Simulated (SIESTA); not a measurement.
The system is ThSb.

```
Th Sb
1.0
     0.00000    3.15900    3.15900
     3.15900    0.00000    3.15900
     3.15900    3.15900    0.00000
Th Sb
1 1
Cartesian
  0.0000 0.0000 0.0000
  3.1590 3.1590 3.1590
```

- Program: SIESTA 5.4.2
- Task: relaxation of cell and atoms
- Functional: PBE
- Potentials or basis: PseudoDojo 0.4 standard with unnamed-code NC actinides (PBE files)
- Basis: DZP (energy shift 0.003 Ry; two zetas on semicore shells)
- Grid cutoff: 800 Ry
- Energy shift: 0.003 Ry
- k mesh: 5 × 5 × 5
- Occupations: fermi-dirac, width 0.05 eV
- Spin: no spin polarisation

At the start: pressure 7.1 GPa; volume 31.52 Å³/atom.

Where does the relaxation end?

Over 4 steps the energy falls by 55.1 meV/atom and the volume is 34.12 Å³/atom (+8.2 %); space group Fm-3m (No. 225, to 0.05 Å).

The path:
```tsv
step	energy change (eV)	largest force (eV/Å)	pressure (GPa)	volume (Å³)
1	0.0000	0.0000	7.14	63.05
2	-0.0191	0.0000	6.50	63.49
3	-0.1102	0.0000	-0.23	68.47
4	-0.1102	0.0000	0.04	68.24
```

Final structure:
```
CELL_PARAMETERS angstrom
0.00011 3.24351 3.24351
3.24351 0.00011 3.24351
3.24351 3.24351 0.00011
ATOMIC_POSITIONS crystal
Th 0.00000 0.00000 0.00000
Sb 0.50000 0.50000 0.50000
```

Caveat: short orbitals over semicore shells can move pressures by several GPa; the basis of atomic orbitals isn't converged, which shifts pressures, moduli and gaps.

A run of the PBE cell relaxation behind this (2 atoms in its input) needed 4.1 min (wall time) on one thread of Arm Neoverse V2. Command: `siesta < ThSb.fdf > ThSb.out 2>&1`. The host was shared with other jobs, which can slow a run.
